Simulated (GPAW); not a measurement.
## Mg5Ge in GPAW: the effect of target pressure

Mg5Ge:

```xyz
6
Lattice="0.0000 4.0968 4.0968 4.0968 0.0000 4.0968 4.0968 4.0968 0.0000" Properties=species:S:1:pos:R:3 pbc="T T T"
Ge    0.0000    0.0000    0.0000
Mg    3.0712    5.1223    3.0712
Mg    3.0712    3.0712    5.1223
Mg    5.1223    5.1223    5.1223
Mg    5.1223    3.0712    3.0712
Mg    2.0484    2.0484    2.0484
```

The cell comes from a database or a generator and needn't be the stable form of this composition.

Alike in all runs:

| Property | Result |
| --- | --- |
| Program | GPAW 26.7.0 |
| Task | relaxation of cell and atoms |
| Functional | PBEsol |
| Potentials or basis | PAW data sets generated in the run's folder for this functional |
| Cutoff | 800 eV |
| Basis | pw |
| k mesh | 4 × 4 × 4 |
| Occupations | fermi-dirac, width 0.05 eV |
| Spin | no spin polarisation |

Each run relaxes the cell or the atoms first.

| target pressure | target pressure | relaxed volume (Å³/atom) |
| --- | --- | --- |
| 0 GPa | - | 22.54 |
| 2 GPa | 2 GPa | 21.49 |
| 5 GPa | 5 GPa | 20.24 |
| 10 GPa | 10 GPa | ? |
| 20 GPa | 20 GPa | 16.63 |
| 30 GPa | 30 GPa | 15.31 |

**Question.** What does the run with target pressure 10 GPa give?

**Answer.** Relaxed volume 18.67 Å³/atom.

Worked out: In Murnaghan's law V^(-B') rises as a straight line in P. The other rows fit best with B' = 3.3, V0 = 22.55 Å³/atom and B0 = 38 GPa, which gives 18.67 Å³/atom at 10 GPa, against the run's 18.67.

Caveats: the real-space grid changes only in steps as the cell moves; the volume moved by over 15 % at a fixed basis, so the end points are rough (some runs).

Time and hardware: 6 timed runs behind this (PBEsol cell relaxation; inputs of 6 atoms) took 3 to 4.4 min of wall time each (median 3.9 min), on one thread of Arm Neoverse V2. The hosts were shared with other jobs.
